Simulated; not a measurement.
The system is RbFe2As2.

```
Rb As Fe
1.0
    -1.81906    1.81906    7.71132
     1.81906   -1.81906    7.71132
     1.81906    1.81906   -7.71132
Rb As Fe
1 2 2
Direct
  0.00000 0.00000 0.00000
  0.65047 0.65047 0.00000
  0.34953 0.34953 0.00000
  0.25000 0.75000 0.50000
  0.75000 0.25000 0.50000
```

The cell is a database's computed one.

| Quantity | Value |
| --- | --- |
| Program | unnamed code |
| Task | relaxation of cell and atoms |
| Functional | PBEsol |
| Potentials or basis | built-in PAW |
| Cutoff | 420 eV (not typed: the program's choice for these potentials) |
| k mesh | 10 × 10 × 10 |
| Occupations | fermi-dirac, width 0.05 eV |
| Spin | collinear spin, ferromagnetic start |
| Starting moments | [0.0, 0.0, 0.0, 3.0, 3.0] μB |

At the start: volume 20.41 Å³/atom.

Where does the relaxation end?

It ends after 8 steps and the volume is 19.73 Å³/atom (-3.3 %); space group I4/mmm (No. 139, to 0.05 Å); moment 1.46 μB per cell.

Step by step:
| step | energy change (eV) | largest force (eV/Å) | volume (Å³) |
| --- | --- | --- | --- |
| 1 | 0.0000 | 0.9292 | 102.07 |
| 2 | -0.0930 | 0.5888 | 99.68 |
| 3 | -0.1374 | 0.2851 | 97.42 |
| 4 | -0.1471 | 0.0305 | 98.55 |
| 5 | -0.1477 | 0.0065 | 98.60 |
| 6 | -0.1473 | 0.0066 | 98.60 |
| 7 | -0.1474 | 0.0030 | 98.66 |
| 8 | -0.1474 | 0.0030 | 98.66 |

Final structure:
```
CELL_PARAMETERS angstrom
-1.84245 1.84245 7.26564
1.84245 -1.84245 7.26564
1.84245 1.84245 -7.26564
ATOMIC_POSITIONS crystal
Rb 0.00000 0.00000 0.00000
As 0.65423 0.65423 0.00000
As 0.34577 0.34577 0.00000
Fe 0.25000 0.75000 0.50000
Fe 0.75000 0.25000 0.50000
```

Caveat: the plane-wave basis is chosen anew once the cell has moved, so the energies of steps on either side of that aren't comparable; only a ferromagnetic start was run, and an antiferromagnetic order may lie lower in energy; the PAW data sets come from PBE, with cores solved anew for the run's functional, which leaves a small shift of forces and pressure.

Timing: the PBEsol cell relaxation behind this (5 atoms in its input) took 5.2 min of wall time on 2 threads of Arm Neoverse V2, with a peak memory of 0.9 GiB. The command was `dft run input.yaml --threads 2 --pin off --max-ram 5632MiB --backend cpu --events-out ev --progress --plain --runs-dir out`. The host was shared, and the program was a development build.
